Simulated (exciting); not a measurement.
Set up this calculation in exciting sodium, as the native input.

```
Task                                     : single point
Functional                               : PBEsol
Potentials or basis                      : all-electron LAPW+lo, shipped species files, valence relativity iora*
rgkmax                                   : 9
k mesh                                   : 8 × 8 × 8
Occupations                              : fermi-dirac, width 0.05 eV
Spin                                     : no spin polarisation
gmaxvr (cutoff of density and potential) : 14 1/bohr
lmaxapw (and lmaxmat)                    : 10
lmaxvr                                   : 8
nempty                                   : 18
Valence relativity                       : iora*
epsengy                                  : 1e-05 Ha
epspot                                   : 1e-05 Ha
maxscl                                   : 60
Muffin-tin radii                         : Ru 2.3, Nb 2.3 bohr
```

Crystal: NbRu.

```
CELL_PARAMETERS angstrom
3.18400 0.00000 0.00000
0.00000 3.18400 0.00000
0.00000 0.00000 3.18400
ATOMIC_POSITIONS crystal
Ru 0.50359 0.50824 0.50945
Nb 0.00849 0.99990 0.00095
```

The cell isn't the ideal one: atoms moved at random, drawn with an rms of 0.05 Å.

The input as run:

input.xml

```xml
<input>
  <title>NbRu</title>
  <structure speciespath="./" tshift="false">
    <crystal scale="1">
      <basevect>6.016887980808 0.000000000000 0.000000000000</basevect>
      <basevect>0.000000000000 6.016887980808 0.000000000000</basevect>
      <basevect>0.000000000000 0.000000000000 6.016887980808</basevect>
    </crystal>
    <species speciesfile="Ru.xml" rmt="2.3">
      <atom coord="0.503588000000 0.508240000000 0.509445000000"/>
    </species>
    <species speciesfile="Nb.xml" rmt="2.3">
      <atom coord="0.008490000000 -0.000096000000 0.000951000000"/>
    </species>
  </structure>
  <groundstate do="fromscratch" ngridk="8 8 8" rgkmax="9" gmaxvr="14" lmaxapw="10" lmaxmat="10" lmaxvr="8" xctype="GGA_PBE_SOL" stype="Fermi Dirac" swidth="0.00183747" nempty="18" ValenceRelativity="iora*" epsengy="1e-05" epspot="1e-05" maxscl="60" tforce="true" outputlevel="normal"/>
</input>
```

Potentials or basis: all-electron LAPW+lo, shipped species files, valence relativity iora*.

The run is started by

```sh
$ OMP_NUM_THREADS=1 exciting_smp
```

Results of the run:

The largest force is 0.074 eV/Å. The band gap on the k mesh is none (metal or under the smearing width) and the all electrons inside the program's atomic spheres are Ru 42.04; Nb 38.32 (radii Ru 2.3, Nb 2.3 bohr).

Caveat: the log's total energy holds no entropy term; the free energy is that total less TS from the occupations.

Run time: 11 min on 1 thread of Arm Neoverse V1 (shared host), peak memory 0.14 GiB.
